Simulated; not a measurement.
# MgZn2 (P-6m2): convergence with wavefunction cutoff

Aim: find how far wavefunction cutoff must go before the results for MgZn2 settle, at r2SCAN. This setting moves, with any that are tied to it; all else stays.

Everything below comes from runs of the program. Logs are shortened: lines on timing, memory, paths and dates and some standing lists are left out, and cuts for length are marked.

### 1 Starting point

The structure is hexagonal, space group P-6m2 (No. 187). The conventional cell has a = 2.948 Å, b = 2.948 Å, c = 13.851 Å, α = 90.00°, β = 90.00°, γ = 120.00°. Around Zn (site symmetry 3m) lie 9 Zn at 2.75 to 2.95 Å and 3 Mg at 2.93 Å. Zn (site symmetry -6m2) has 6 Mg at 2.92 Å and 6 Zn at 2.95 Å as nearest neighbours. Zn (site symmetry -6m2) is surrounded by 12 Zn at 2.75 to 2.95 Å. Mg (site symmetry 3m) is surrounded by 6 Zn at 2.92 to 2.93 Å and 6 Mg at 2.95 Å.

The cell comes from a database or a generator and needn't be the stable form of this composition.

### 2 With wavefunction cutoff 400 eV

Contents of input.yaml:

```yaml
crystal:
  lattice:
    - [2.9478741982, 0.0, 0.0]
    - [-1.4739370991, 2.5529339428, 0.0]
    - [0.0, 0.0, 13.851021]
  atoms:
    - { symbol: Zn, position: [0.6666666667, 0.3333333333, 0.156321] }
    - { symbol: Zn, position: [0.6666666667, 0.3333333333, 0.5] }
    - { symbol: Zn, position: [0.6666666667, 0.3333333333, 0.843679] }
    - { symbol: Zn, position: [0.0, 0.0, 0.0] }
    - { symbol: Mg, position: [0.0, 0.0, 0.32881] }
    - { symbol: Mg, position: [0.0, 0.0, 0.67119] }
hamiltonian:
  xc: r2scan
  pseudopotentials: { kind: nc, accuracy: standard }
kpoints:
  mp_grid: { grid: [9, 9, 2] }
scf:
  occupations: { method: methfessel_paxton, width: 0.1 }
output:
  forces: true
  stress: true
  eigenvalues: true
basis:
  ecutwfc: "400 eV"
```

Potentials or basis: PseudoDojo standard (PBE files).

Command:

```
dft run input.yaml --threads 2 --pin off --max-ram 5632MiB --backend cpu --events-out ev --progress --plain --runs-dir out
```

Output:

```text
Warning: basis.ecutwfc = 400 eV is below the records' recommended 1142.878222 eV, and the density's cutoff is lower with it unless basis.ecutrho_ratio is high enough to keep the records' density cutoff: compare with a run at a higher cutoff
Warning: hamiltonian.xc reads the kinetic-energy density τ on the library's norm-conserving files, and those of Zn, Mg were made for PBE. This build holds files of Zn, Mg that were made for r²SCAN, which a deck under this functional can read where it names no table (hamiltonian.pseudopotentials.accuracy or source), types no xc_functional and has no exact exchange, max_exx_coeff or level of output.embedding that keeps them out. To compare such runs, type hamiltonian.pseudopotentials: {kind: paw, frozen_core: stored} on both or, where PAW refuses one, {kind: nc, accuracy: standard}
Warning: RAYON_NUM_THREADS=2 ignored (pool sized by the plan → 2); use --threads N
Engine: dft, aarch64-unknown-linux-gnu
Pseudopotentials: kind: nc
Pseudopotential: Zn, nc, valence charge 20, recommended cutoff 1142.878222 eV (normal), Zn.nc.paw (PseudoDojo's, or run here from an input of PseudoDojo's; its table is named by hamiltonian.pseudopotentials.accuracy)
Pseudopotential: Mg, nc, valence charge 10, recommended cutoff 1142.878222 eV (normal), Mg.nc.paw (PseudoDojo's, or run here from an input of PseudoDojo's; its table is named by hamiltonian.pseudopotentials.accuracy)
Functional definition: r2SCAN
  parameter k0 = 0.174
  parameter k1 = 0.065
  parameter a1 = 4.9479
  exchange = r2scan_x(k0 = k0, k1 = k1, a1 = a1)
  correlation = r2scan_c
Crystal: 6 atoms, lattice volume = 104.239 Å³
Basis set: ecut = 400 eV, 1893 PW (Γ), exchange–correlation on 80×80×384 points (64 copies of the dense FFT grid, shifted against one another)
Bands: 60, of which v1, the nominal top of the filled ones, is band 50 counted from 1 (49 counted from 0)
Symmetry: 12 space group operations
Space group: P-6m2 (ITA 187), of the structure as read, at distance tolerance 4.7e-5 Å
k-points: 24 of 162 (time reversal used)
Non-local potential: Zn, projectors of the file, l = 0: 2, l = 1: 2, l = 2: 2
Non-local potential: Mg, projectors of the file, l = 0: 2, l = 1: 2
Initial density: superposition of atomic densities (chi_scale 0.1, normalization cell, long waves 51 % of neutral atoms (reshape's long-wave potential 1.51 eV rms, cloud 2.63 Å wide))
Initial wavefunctions: pseudopotential atomic-orbital guess
Functional: x = r2scan, c = r2scan; τ floored in thin density (d = 2e-4 eV/Å³)
SCF iter   1: F=—  HF=-25432.915198 eV  |F-HF|=—  |Δ(HF+E_count)|=         —  Δρ=1.16e0  dr2=1.25e3  dr2_τ=6.58e3  ethr=3.10e-3  ⟨swp⟩=8.5  Hψ=7221  notcnv=0  defer=5
preconditioner: auto → Kerker (q_TF=auto, 2.709 Å⁻¹)  [metal: Δε(μ)=0.026 eV  Ē_g=6.762 eV  σ=0.100 eV  W_gap=0.22  n_scr=40 (ndim 8)  ℏωp=26.2 eV  f_vac=0.000  D(μ)=12.71/eV (n_scr^D=176)]
SCF iter   2: F=—  HF=-25231.318419 eV  |F-HF|=—  |Δ(HF+E_count)|=    2.02e2  S|Δr|=    0.00e0  Δρ=4.75e-1  dr2=4.76e1  dr2_τ=4.00e2  ethr=3.10e-3  ⟨swp⟩=5.0  Hψ=4096  notcnv=0  defer=63
SCF iter   3: F=—  HF=-25212.741857 eV  |F-HF|=—  |Δ(HF+E_count)|=    1.86e1  S|Δr|=    0.00e0  Δρ=2.18e-1  dr2=9.84e0  dr2_τ=1.50e1  ethr=3.10e-3  ⟨swp⟩=3.3  Hψ=3167  notcnv=0  defer=82
SCF iter   4: F=—  HF=-25209.756669 eV  |F-HF|=—  |Δ(HF+E_count)|=    2.99e0  S|Δr|=    0.00e0  Δρ=7.24e-2  dr2=1.39e0  dr2_τ=1.99e0  ethr=3.10e-3  ⟨swp⟩=2.6  Hψ=3001  notcnv=0  defer=68
automatic band count: iteration 4 solves 59 bands in place of 60: the levels show a gap, and the empty bands left out lie too high to hold charge; the band table lists the bands solved (type scf.n_extra_bands for more)
SCF iter   5: F=—  HF=-25209.345100 eV  |F-HF|=—  |Δ(HF+E_count)|=   4.12e-1  S|Δr|=    0.00e0  Δρ=1.33e-2  dr2=8.07e-2  dr2_τ=3.87e-2  ethr=1.39e-3  ⟨swp⟩=3.7  Hψ=2763  notcnv=0  defer=54
automatic band count: iteration 5 solves 58 bands in place of 59: the levels show a gap, and the empty bands left out lie too high to hold charge; the band table lists the bands solved (type scf.n_extra_bands for more)
SCF iter   6: F=—  HF=-25209.320117 eV  |F-HF|=—  |Δ(HF+E_count)|=   2.50e-2  S|Δr|=    0.00e0  Δρ=1.03e-3  dr2=2.55e-3  dr2_τ=1.92e-3  ethr=8.07e-5  ⟨swp⟩=5.8  Hψ=3527  notcnv=0  defer=75
automatic band count: iteration 6 solves 60 bands in place of 58: the levels no longer show a gap clear of their residuals, so the SCF keeps every band
SCF iter   7: F=—  HF=-25209.320024 eV  |F-HF|=—  |Δ(HF+E_count)|=   9.23e-5  S|Δr|=    0.00e0  Δρ=4.94e-4  dr2=8.26e-4  dr2_τ=2.06e-4  ethr=2.55e-6  ⟨swp⟩=1.4  Hψ=1674  notcnv=0  defer=75
SCF iter   8: F=—  HF=-25209.319916 eV  |F-HF|=—  |Δ(HF+E_count)|=   1.08e-4  S|Δr|=    0.00e0  Δρ=1.89e-4  dr2=1.26e-4  dr2_τ=3.30e-5  ethr=8.26e-7  ⟨swp⟩=1.2  Hψ=1360  notcnv=0  defer=75
SCF iter   9: F=—  HF=-25209.319891 eV  |F-HF|=—  |Δ(HF+E_count)|=   2.51e-5  S|Δr|=    0.00e0  Δρ=4.69e-5  dr2=1.62e-5  dr2_τ=2.23e-6  ethr=1.26e-7  ⟨swp⟩=2.0  Hψ=1662  notcnv=0  defer=75
SCF iter  10: F=—  HF=-25209.319935 eV  |F-HF|=—  |Δ(HF+E_count)|=   4.40e-5  S|Δr|=    0.00e0  Δρ=1.42e-5  dr2=6.40e-7  dr2_τ=2.45e-7  ethr=1.62e-8  ⟨swp⟩=1.2  Hψ=1359  notcnv=0  defer=75
SCF iter  11: F=-25209.319935 eV  HF=-25209.319935 eV  |F-HF|=3.08e-8  |Δ(HF+E_count)|=   8.08e-9  S|Δr|=    0.00e0  Δρ=5.10e-6  dr2=4.67e-8  dr2_τ=7.75e-8  ethr=1.00e-10  ⟨swp⟩=12.2  Hψ=6968  notcnv=0
SCF 1 converged in 11 iterations: F = -25209.319935 eV  dr2 = 4.67e-8
SCF converged after 11 iterations
Stability not checked: this state was not tested for a lower state beside it, because cold or Methfessel-Paxton smearing, or corrected tetrahedra, fill the levels in a way that the test cannot read (fill_not_monotonic; see scf.lower_state_search)
Free energy (F): -25209.319935 eV
Harris-Foulkes:  -25209.319935 eV  (|F-HF|=3.08e-8)
Internal energy: -25209.316281 eV  (E = F + TS)
E sigma→0 (E₀):  -25209.319022 eV
Entropy (-TS):   -0.003654 eV (-0.609 meV/atom)
Fermi energy:    11.917004 eV
--- Per-component energies (eV) ---
  E_band       = -3761.225297
  E_kinetic    = 10227.728095
  E_local      = -24885.508752  (includes V_loc(G=0)·N_el)
  E_nonlocal   = -4831.187027
  E_hartree    = 9485.430461
  E_xc         = -2732.725163
  E_vxc        = -3511.976136  (∫ρ·V_xc dr)
  E_vtau       = 268.870683  (kinetic-family band-sum trace: ∫τ·v_τ [+ j·A + Jᵃ·Aᵃ] dr)
  E_ewald      = -12473.053894
  E_smearing   = -0.003654  (= −TS)
  E_closure    = -0.000000  (closes the sum)
  Σ components = -25209.319935   (vs F -25209.319935, Δ=0.00e0)
--- Forces (eV/Å), atoms counted from 1 ---
  atom   1  Zn    -0.00000000    -0.00000000     0.79041686
  atom   2  Zn     0.00000000     0.00000000     0.00000000
  atom   3  Zn    -0.00000000    -0.00000000    -0.79041686
  atom   4  Zn     0.00000000     0.00000000     0.00000000
  atom   5  Mg     0.00000000     0.00000000    -0.17257416
  atom   6  Mg     0.00000000     0.00000000     0.17257416
  max |Σ_I F_I| component: 2.78e-17 eV/Å
--- Stress (GPa, compression-positive) ---
        3.282824       0.000000       0.000000
        0.000000       3.282824      -0.000000
        0.000000      -0.000000      -0.520755
  P = ⅓ Tr σ = 2.0150 GPa (20.150 kbar)
--- Band table (eV; the first three rows and the last of 24) ---
  k-point 0: bands = ["-151.4716", "-151.3378", "-151.3030", "-151.0770", "-86.8006", "-86.7431", "-86.7431", "-86.3828", "-86.3828", "-86.0944", "-86.0944", "-85.8345", "-85.5584", "-85.5584", "-85.3810", "-84.4635", "-79.5502", "-79.5235", "-32.4546", "-32.4546", "-32.1949", "-32.1949", "-32.0488", "-31.7935", "1.6120", "1.8013", "1.8013", "2.1719", "2.1719", "2.2201", "2.3922", "2.3922", "2.5060", "2.5602", "2.6006", "2.6006", "2.8380", "2.8451", "2.8451", "3.0335", "3.0335", "3.1344", "3.1344", "3.1798", "3.5831", "4.4612", "4.4612", "5.7005", "6.1315", "10.0525", "10.7050", "15.8432", "16.7294", "23.4267", "23.7474", "24.8197", "24.8197", "25.5324", "25.5324", "26.1085"]
  k-point 1: bands = ["-151.4755", "-151.3637", "-151.2599", "-151.0785", "-87.0268", "-86.7050", "-86.5594", "-86.5594", "-86.3815", "-86.3815", "-85.5355", "-85.5355", "-85.4008", "-85.4008", "-85.3147", "-85.1093", "-79.5712", "-79.5070", "-32.5940", "-32.3635", "-32.3635", "-31.9550", "-31.9550", "-31.8424", "1.6349", "1.7499", "1.7499", "1.9252", "2.2428", "2.2703", "2.3729", "2.3729", "2.4253", "2.4770", "2.4770", "2.5355", "2.5355", "2.5985", "3.0232", "3.0232", "3.2033", "3.2033", "3.4376", "4.1456", "4.1456", "4.1907", "4.1907", "4.8015", "7.7756", "7.9698", "12.9731", "13.2233", "18.9444", "20.5513", "24.9164", "24.9164", "25.3484", "25.3484", "26.0980", "26.6438"]
  k-point 2: bands = ["-151.4399", "-151.3207", "-151.2877", "-151.0618", "-86.6145", "-86.4674", "-86.3740", "-86.1575", "-86.0804", "-85.9803", "-85.9501", "-85.7440", "-85.6851", "-85.3043", "-85.2749", "-84.5710", "-79.5337", "-79.5166", "-32.2463", "-32.2276", "-32.1247", "-32.0893", "-31.9089", "-31.8735", "1.8586", "1.8903", "2.0810", "2.1431", "2.3932", "2.4704", "2.5358", "2.5962", "2.7188", "2.7535", "2.7824", "2.8784", "2.8805", "2.9328", "3.0123", "3.1818", "3.3240", "3.4188", "3.4310", "3.5382", "3.6715", "4.1550", "4.5647", "6.0236", "6.5151", "10.2887", "11.0583", "16.1486", "16.9305", "21.8437", "22.4822", "22.8580", "23.5628", "23.8307", "23.9686", "24.7531"]
  k-point 23: bands = ["-151.3724", "-151.2778", "-151.1864", "-151.0161", "-86.4529", "-86.1105", "-85.8985", "-85.7586", "-85.6734", "-85.3954", "-85.3926", "-85.2967", "-85.2682", "-84.9935", "-84.9362", "-83.9488", "-79.4826", "-79.4813", "-32.1692", "-31.8412", "-31.7889", "-31.7357", "-31.6379", "-31.6235", "1.7547", "2.1361", "2.1605", "2.6345", "3.0178", "3.0290", "3.0933", "3.1751", "3.1803", "3.3879", "3.4282", "3.5282", "3.6253", "3.6896", "3.7598", "3.7634", "3.9098", "3.9422", "4.0392", "5.2290", "9.2397", "9.4700", "9.9948", "10.0104", "12.4331", "12.4509", "12.6441", "12.7490", "13.5378", "14.0504", "14.2215", "14.3770", "15.0203", "15.2791", "17.2383", "17.3499"]
```

It took 13 s on 2 threads of Arm Neoverse V2, shared host; peak memory 0.4 GiB.

What came out:

```
Free energy            : -25209.3199 eV
Pressure               : 2.0 GPa
Largest force          : 0.790 eV/Å
Band gap on the k mesh : none (metal or under the smearing width)
```

### 3 With wavefunction cutoff 500 eV

Edit input.yaml of step 2 so:

```diff
@@ -24,2 +24,2 @@
 basis:
-  ecutwfc: "400 eV"
+  ecutwfc: "500 eV"
```

Potentials or basis: PseudoDojo standard (PBE files).

Command:

```
dft run input.yaml --threads 2 --pin off --max-ram 5632MiB --backend cpu --events-out ev --progress --plain --runs-dir out
```

It took 15 s on 2 threads of Arm Neoverse V2, shared host; peak memory 0.48 GiB.

Results:

```yaml
Free_energy: -25716.7372 eV
Pressure: -9.0 GPa
Largest_force: 0.637 eV/Å
Band_gap_on_the_k_mesh: none (metal or under the smearing width)
```

### 4 With wavefunction cutoff 600 eV

Edit input.yaml of step 3 so:

```diff
@@ -24,2 +24,2 @@
 basis:
-  ecutwfc: "500 eV"
+  ecutwfc: "600 eV"
```

Command:

```
dft run input.yaml --threads 2 --pin off --max-ram 5632MiB --backend cpu --events-out ev --progress --plain --runs-dir out
```

It took 16 s on 2 threads of Arm Neoverse V2, shared host; peak memory 0.55 GiB.

Results:

```yaml
Free_energy: -25940.6239 eV
Pressure: -0.4 GPa
Largest_force: 0.149 eV/Å
Band_gap_on_the_k_mesh: none (metal or under the smearing width)
```

### 5 With wavefunction cutoff 700 eV

Edit input.yaml of step 4 so:

```diff
@@ -24,2 +24,2 @@
 basis:
-  ecutwfc: "600 eV"
+  ecutwfc: "700 eV"
```

Command:

```
dft run input.yaml --threads 2 --pin off --max-ram 5632MiB --backend cpu --events-out ev --progress --plain --runs-dir out
```

Wall time 20 s (2 threads of Arm Neoverse V2, shared host); peak memory 0.64 GiB.

What came out:

| Quantity | Value |
| --- | --- |
| Free energy | -26024.1019 eV |
| Pressure | -3.5 GPa |
| Largest force | 0.107 eV/Å |
| Band gap on the k mesh | none (metal or under the smearing width) |

### 6 With wavefunction cutoff 850 eV

Edit input.yaml of step 5 so:

```diff
@@ -24,2 +24,2 @@
 basis:
-  ecutwfc: "700 eV"
+  ecutwfc: "850 eV"
```

Potentials or basis: PseudoDojo standard (PBE files).

Command:

```
dft run input.yaml --threads 2 --pin off --max-ram 5632MiB --backend cpu --events-out ev --progress --plain --runs-dir out
```

Wall time 26 s (2 threads of Arm Neoverse V2, shared host); peak memory 0.79 GiB.

The run converged. Its results:

* Free energy: -26053.2924 eV
* Pressure: -2.5 GPa
* Largest force: 0.101 eV/Å
* Band gap on the k mesh: none (metal or under the smearing width)

### 7 With wavefunction cutoff 1000 eV

Edit input.yaml of step 6 so:

```diff
@@ -24,2 +24,2 @@
 basis:
-  ecutwfc: "850 eV"
+  ecutwfc: "1000 eV"
```

Command:

```
dft run input.yaml --threads 2 --pin off --max-ram 5632MiB --backend cpu --events-out ev --progress --plain --runs-dir out
```

Run time: 37 s. Hardware: 2 threads of Arm Neoverse V2, shared host; peak memory 0.94 GiB.

The run converged. Its results:

* Free energy: -26056.0399 eV
* Pressure: -2.5 GPa
* Largest force: 0.097 eV/Å
* Band gap on the k mesh: none (metal or under the smearing width)

### 8 With wavefunction cutoff 1200 eV

Edit input.yaml of step 7 so:

```diff
@@ -24,2 +24,2 @@
 basis:
-  ecutwfc: "1000 eV"
+  ecutwfc: "1200 eV"
```

Command:

```
dft run input.yaml --threads 2 --pin off --max-ram 5632MiB --backend cpu --events-out ev --progress --plain --runs-dir out
```

It took 50 s on 2 threads of Arm Neoverse V2, shared host; peak memory 1.2 GiB.

The run converged. Its results:

- Free energy: -26056.1501 eV
- Pressure: -2.5 GPa
- Largest force: 0.097 eV/Å
- Band gap on the k mesh: none (metal or under the smearing width)

### 9 With wavefunction cutoff 1400 eV

Edit input.yaml of step 8 so:

```diff
@@ -24,2 +24,2 @@
 basis:
-  ecutwfc: "1200 eV"
+  ecutwfc: "1400 eV"
```

Potentials or basis: PseudoDojo standard (PBE files).

Command:

```
dft run input.yaml --threads 2 --pin off --max-ram 5632MiB --backend cpu --events-out ev --progress --plain --runs-dir out
```

Wall time 63 s (2 threads of Arm Neoverse V2, shared host); peak memory 1.4 GiB.

The run converged. Its results:

| Quantity | Value |
| --- | --- |
| Free energy | -26056.1538 eV |
| Pressure | -2.5 GPa |
| Largest force | 0.097 eV/Å |
| Band gap on the k mesh | none (metal or under the smearing width) |

### 10 With wavefunction cutoff 1700 eV

Edit input.yaml of step 9 so:

```diff
@@ -24,2 +24,2 @@
 basis:
-  ecutwfc: "1400 eV"
+  ecutwfc: "1700 eV"
```

Command:

```
dft run input.yaml --threads 2 --pin off --max-ram 5632MiB --backend cpu --events-out ev --progress --plain --runs-dir out
```

Run time: 78 s. Hardware: 2 threads of Arm Neoverse V2, shared host; peak memory 1.8 GiB.

The run converged. Its results:

```yaml
Free_energy: -26056.1575 eV
Pressure: -2.5 GPa
Largest_force: 0.097 eV/Å
Band_gap_on_the_k_mesh: none (metal or under the smearing width)
```

### 11 The series at a glance

```
wavefunction cutoff  energy less the tightest run, at zero smearing (meV/atom)  pressure (GPa)  largest force (eV/Å)  SCF cycles  CPU time (s)  peak memory (GiB)
             400 eV                                                  141139.80            2.01                 0.790          11            25                0.4
             500 eV                                                   56570.00           -8.97                 0.637          10            29               0.48
             600 eV                                                   19255.70           -0.42                 0.149          11            31               0.55
             700 eV                                                    5342.61           -3.50                 0.107          11            39               0.64
             850 eV                                                     477.52           -2.48                 0.101          10            53               0.79
            1000 eV                                                      19.60           -2.50                 0.097          11            73               0.94
            1200 eV                                                       1.23           -2.49                 0.097          11           100                1.2
            1400 eV                                                       0.62           -2.49                 0.097          11           120                1.4
            1700 eV                                                       0.00           -2.50                 0.097          11           150                1.8
```

Against the tightest run, the energy stays within 1 meV/atom from 1400 eV on; the pressure stays within 0.1 GPa from 850 eV on; the largest force stays within 0.005 eV/Å from 850 eV on. The tightest run that finished is the yardstick and may itself not be fully converged.

Caveats: the meta-GGA runs on potentials made for a GGA; the potentials were made for another functional, which shifts forces and pressure.
